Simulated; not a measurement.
## One structure, 3 elements: Na2S, Na2Se, Na2Te

Plane-wave DFT with scalar-relativistic PAW potentials, cutoff 420 eV, Γ-centred meshes chosen by cell and gap, Gaussian smearing with energies taken to zero width. Every cell was relaxed (cell and atoms) in a run of its own, within the symmetry of its start. Functional: PBEsol.

All members share space group Fm-3m and the same sites; only the element on one set of sites changes (S, Se, Te). Members needn't be the stable form of their composition. Energies over the elements, where given, are against the elements' standard states in the same functional (H₂, N₂, O₂ and halogens uncorrected, Hg as a solid). The first member:

Space group Fm-3m (No. 225). a = 6.501 Å, b = 6.501 Å, c = 6.501 Å, α = 90.00°, β = 90.00°, γ = 90.00°
```tsv
atom	site	symmetry	x	y	z
Na	8c	-43m	0.2500	0.7500	0.7500
S	4a	m-3m	0.0000	0.0000	0.0000
```

How do size, gap and binding change down the group?

| compound | V (Å³/atom) | a (Å) | gap on mesh (eV) | energy over elements (eV/atom) |
| --- | --- | --- | --- | --- |
| Na2S | 22.90 | 6.501 | 2.43 | -1.072 |
| Na2Se | 25.88 | 6.772 | 2.00 | -1.044 |
| Na2Te | 31.59 | 7.237 | 2.03 | -0.903 |

Over the series the volume grows at each step down the group; the gap has no steady trend; binding against the elements weakens. Less electronegative, larger anions gain less from charge transfer and lattice energy, in line with the weaker binding.

Spin-orbit coupling is left out, which matters for the bands of heavy elements.

Timing: 7 timed runs behind this took 2.2 to 7.2 s of wall time each (median 4.3 s), on 1 to 8 threads of Arm Neoverse V1 or Intel Xeon Platinum 8259CL (Skylake/Cascade Lake), where recorded. Launch command of the longest: `dft run input.yaml --threads 4 --pin off --max-ram 11264MiB --backend cpu --events-out ev --progress --plain --runs-dir out`. Some hosts were shared, so the times are rough. The program was a development build.
